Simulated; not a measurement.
Computed with DFT PBE, scalar-relativistic, plane waves, PAW, and for the lanthanide a 4f-in-core norm-conserving potential. Settings: cutoff 660 eV, Γ-centred meshes spaced at most about 0.3 Å⁻¹ (2π included), Gaussian smearing. No spin polarisation.

These are static total energies at zero pressure.

Compare these two cells of NdAlO3, each relaxed at this level.

A.

```yaml
crystal:
  lattice:
    - [3.77448, 0.00000, 0.00000]
    - [0.00000, 3.77448, 0.00000]
    - [0.00000, 0.00000, 3.77448]
  atoms:
    - { symbol: Nd, position: [0.50000, 0.50000, 0.50000] }
    - { symbol: Al, position: [0.00000, 0.00000, 0.00000] }
    - { symbol: O, position: [0.00000, 0.50000, 0.00000] }
    - { symbol: O, position: [0.50000, 0.00000, 0.00000] }
    - { symbol: O, position: [0.00000, 0.00000, 0.50000] }
```

B.

```yaml
crystal:
  lattice:
    - [2.69092, 1.55361, 4.33509]
    - [-2.69092, 1.55361, 4.33509]
    - [0.00000, -3.10721, 4.33509]
  atoms:
    - { symbol: Nd, position: [0.25000, 0.25000, 0.25000] }
    - { symbol: Nd, position: [0.75000, 0.75000, 0.75000] }
    - { symbol: Al, position: [0.00000, 0.00000, 0.00000] }
    - { symbol: Al, position: [0.50000, 0.50000, 0.50000] }
    - { symbol: O, position: [0.80500, 0.25000, 0.69500] }
    - { symbol: O, position: [0.25000, 0.69500, 0.80500] }
    - { symbol: O, position: [0.69500, 0.80500, 0.25000] }
    - { symbol: O, position: [0.19500, 0.75000, 0.30500] }
    - { symbol: O, position: [0.30500, 0.19500, 0.75000] }
    - { symbol: O, position: [0.75000, 0.30500, 0.19500] }
```

Task: Which would you expect to be lower, and how large is the difference?

Result: B is lower, by 30 meV/atom. A has the cubic perovskite type, space group Pm-3m (No. 221), 10.8 Å³/atom and a gap of 2.85 eV on its mesh; B has space group R-3c (No. 167), 10.9 Å³/atom and a gap of 4.43 eV. Counting O atoms around Al and Nd (those within 1.25 times the shortest such distance or 1.15 times the sum of covalent radii, 1.27 where that leaves under three; a plus sign parts nearer from farther groups), A has Nd 12, Al 6 and B has Nd 3+6+3, Al 6. Origin: A, invented, matching a Materials Project cell; B, reached from a cell as deposited in COD, among other starts.

Kohn–Sham gaps at this level usually fall short of measured ones. Cells relaxed within their symmetry can be saddle points.

The lanthanide is trivalent by construction, without f bands, f moments or other valences.
